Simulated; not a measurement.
Crystal: MnI2.

```
I Mn
1.0
     4.16000    0.00000    0.00000
    -2.08000    3.60267    0.00000
     0.00000    0.00000    6.82000
I Mn
2 1
Direct
  0.66667 0.33333 0.75000
  0.33333 0.66667 0.25000
  0.00000 0.00000 0.00000
```

Base run:

```yaml
Program: an electronic-structure code
Functional: PBE
Potentials_or_basis: built-in PAW
Cutoff: "420 eV (not typed: the program's choice for these potentials)"
k_mesh: 6 × 6 × 4
Occupations: fermi-dirac, width 0.05 eV
Spin: collinear spin, ferromagnetic start
Starting_moments: "[0.0, 0.0, 6.0] μB"
Fixed_moment: 6 μB
```

Its results: pressure 1.9 GPa; site moments I +0.31; Mn +4.70 μB; largest force 0.276 eV/Å.

Question: The run is repeated on the same cell with these changes: fixed moment from 6 μB to 5 μB; moments at the start from [0.0, 0.0, 6.0] to [0.0, 0.0, 5.0]. What comes out?

Answer: Pressure -0.5 GPa; site moments I +0.10; Mn +4.49 μB; largest force 0.383 eV/Å.

Caveats: the cell's inner coordinates are idealised or old, which leaves forces on the atoms; this functional lacks dispersion, which binds the layers, so the pressure and a relaxed spacing across them are unreliable; the total moment is fixed, so each spin has its own Fermi level; the thresholds are loose for stress.

Of two timed runs behind this (PBE single point; inputs of 3 atoms), the shorter needed 6.6 s of wall time and the longer 10 s, on 2 threads of Arm Neoverse V1. Launch command: `dft run input.yaml --threads 2 --pin off --max-ram 5632MiB --backend cpu --events-out ev --progress --plain --runs-dir out`. The hosts were shared, and the program was a development build.
